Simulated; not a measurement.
Level of theory: DFT PBE, scalar-relativistic, plane waves, PAW. Settings: cutoff 420 eV, Γ-centred meshes spaced at most about 0.3 Å⁻¹, and about 0.25 Å⁻¹ or finer for metals (2π included), Gaussian smearing. No spin polarisation.

These are static total energies at zero pressure.

Compare these two cells of TiMo, each relaxed at this level.

A.

Space group Cmmm (No. 65). a = 3.184 Å, b = 4.663 Å, c = 4.299 Å, α = 90.00°, β = 90.00°, γ = 90.00°
| atom | site | symmetry | x | y | z |
| --- | --- | --- | --- | --- | --- |
| Ti | 2c | mmm | 0.5000 | 0.0000 | 0.5000 |
| Mo | 2a | mmm | 0.0000 | 0.0000 | 0.0000 |

B.

Space group Pm-3m (No. 221). a = 3.165 Å, b = 3.165 Å, c = 3.165 Å, α = 90.00°, β = 90.00°, γ = 90.00°
| atom | site | symmetry | x | y | z |
| --- | --- | --- | --- | --- | --- |
| Ti | 1b | m-3m | 0.5000 | 0.5000 | 0.5000 |
| Mo | 1a | m-3m | 0.0000 | 0.0000 | 0.0000 |

Task: Which form is favoured at zero pressure, and by what margin per atom?

Result: A is lower, by 48 meV/atom. A has Ti and Mo ordered on bcc sites, space group Cmmm (No. 65), 16.0 Å³/atom and no gap on its mesh; B has the caesium chloride type, space group Pm-3m (No. 221), 15.9 Å³/atom and no gap. In A, Ti is surrounded by 4 Mo at 2.67 Å, 4 Ti at 2.82 Å, 4 Mo at 3.17 Å and 2 Ti at 3.18 Å; around Mo lie 4 Ti at 2.67 Å, 4 Mo at 2.82 Å, 4 Ti at 3.17 Å and 2 Mo at 3.18 Å. In B, Ti has 8 Mo at 2.74 Å and 6 Ti at 3.16 Å; around Mo lie 8 Ti at 2.74 Å and 6 Mo at 3.16 Å. Origin: A, reached from a Materials Project cell; B, invented. Shaken at random and relaxed again, A came back. Shaken at random and relaxed again, B came back. Checks on A: no imaginary mode at Γ (other wave vectors untested). Checks on B: no imaginary mode at Γ (other wave vectors untested).
